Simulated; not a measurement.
Crystal: SiC (Moissanite 3C).

```
Si C
1.0
     0.00000    2.17900    2.17900
     2.17900    0.00000    2.17900
     2.17900    2.17900    0.00000
Si C
1 1
Direct
  0.00000 0.00000 0.00000
  0.75000 0.75000 0.75000
```

Base run:

| Item | Value |
| --- | --- |
| Program | unnamed code |
| Functional | HSE06 |
| Potentials or basis | built-in PAW |
| Cutoff | 420 eV |
| Density cutoff | 1680 eV |
| k mesh | 6 × 6 × 6 |
| Occupations | fermi-dirac, width 0.05 eV |
| Spin | no spin polarisation |

Its results: band gap on the k mesh 2.23 eV, indirect (least direct gap 5.72 eV).

Problem. The run is repeated on the same cell with these changes: functional from HSE06 to HF. What comes out?

Solution. Band gap on the k mesh 8.68 eV, indirect (least direct gap 12.97 eV).

Not every run made on this cell is shown here.

Time and hardware: of two timed runs behind this (inputs of 2 atoms), the shorter needed 51 s of wall time and the longer 57 s, on 2 threads of AMD EPYC 7B13 (Zen 3) or Arm Neoverse V1. The hosts were shared with other jobs. The program was a development build.
